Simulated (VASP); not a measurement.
Crystal: Mo2C.

```
Mo C
1.0
     4.73500    0.00000    0.00000
     0.00000    6.02500    0.00000
     0.00000    0.00000    5.21000
Mo C
8 4
Direct
  0.24500 0.12500 0.08300
  0.25500 0.37500 0.58300
  0.74500 0.37500 0.91700
  0.75500 0.12500 0.41700
  0.75500 0.87500 0.91700
  0.74500 0.62500 0.41700
  0.25500 0.62500 0.08300
  0.24500 0.87500 0.58300
  0.00000 0.37500 0.25000
  0.50000 0.12500 0.75000
  0.00000 0.62500 0.75000
  0.50000 0.87500 0.25000
```

```yaml
Program: VASP 6.6.1
Task: relaxation of cell and atoms
Functional: PBE
Potentials_or_basis: VASP PAW PBE potentials, release 64 (Mo_sv, C)
Cutoff: 600 eV
k_mesh: 8 × 6 × 8
Occupations: methfessel-paxton, width 0.1 eV
Spin: no spin polarisation
```

At the start: pressure 3.3 GPa; volume 12.39 Å³/atom.

Q: How do energy, volume and symmetry change on relaxing?

A: Over 13 steps the energy falls by 6.4 meV/atom and the volume is 12.52 Å³/atom (+1.1 %); space group Pbcn (No. 60, to 0.05 Å).

Step by step:
| step | energy change (eV) | largest force (eV/Å) | pressure (GPa) | volume (Å³) |
| --- | --- | --- | --- | --- |
| 1 | 0.0000 | 0.5579 | 3.31 | 148.63 |
| 2 | 0.0313 | 0.3065 | -6.99 | 154.20 |
| 3 | -0.0617 | 0.2097 | -1.56 | 151.07 |
| 4 | -0.0630 | 0.2324 | 1.78 | 149.53 |
| 5 | -0.0721 | 0.1083 | 0.13 | 150.27 |
| 6 | -0.0754 | 0.0518 | 0.07 | 150.28 |
| 7 | -0.0762 | 0.0245 | 0.03 | 150.29 |
| 8 | -0.0762 | 0.0249 | 0.03 | 150.30 |
| 9 | -0.0765 | 0.0141 | -0.10 | 150.35 |
| 10 | -0.0765 | 0.0132 | -0.11 | 150.36 |
| 11 | -0.0766 | 0.0088 | 0.18 | 150.20 |
| 12 | -0.0766 | 0.0100 | 0.07 | 150.25 |
| 13 | -0.0767 | 0.0029 | 0.01 | 150.27 |

Final structure:
```cif
data_structure
_symmetry_space_group_name_H-M 'P 1'
_symmetry_Int_Tables_number 1
_cell_length_a 4.7476
_cell_length_b 6.0599
_cell_length_c 5.2232
_cell_angle_alpha 90.000
_cell_angle_beta 90.000
_cell_angle_gamma 90.000
_cell_volume 150.27
loop_
_atom_site_label
_atom_site_type_symbol
_atom_site_fract_x
_atom_site_fract_y
_atom_site_fract_z
_atom_site_occupancy
Mo1 Mo 0.24622 0.12244 0.07960 1
Mo2 Mo 0.25378 0.37756 0.57960 1
Mo3 Mo 0.74622 0.37756 0.92040 1
Mo4 Mo 0.75378 0.12244 0.42040 1
Mo5 Mo 0.75378 0.87756 0.92040 1
Mo6 Mo 0.74622 0.62244 0.42040 1
Mo7 Mo 0.25378 0.62244 0.07960 1
Mo8 Mo 0.24622 0.87756 0.57960 1
C1 C 0.00000 0.37707 0.25000 1
C2 C 0.50000 0.12293 0.75000 1
C3 C 0.00000 0.62293 0.75000 1
C4 C 0.50000 0.87707 0.25000 1
```

The PBE cell relaxation behind this (12 atoms in its input) took 26 min on 4 MPI ranks of Intel Xeon 6975P-C (Granite Rapids). The command was `mpirun -np 4 vasp_std > vasp.out`. The host was shared, so the time is rough.
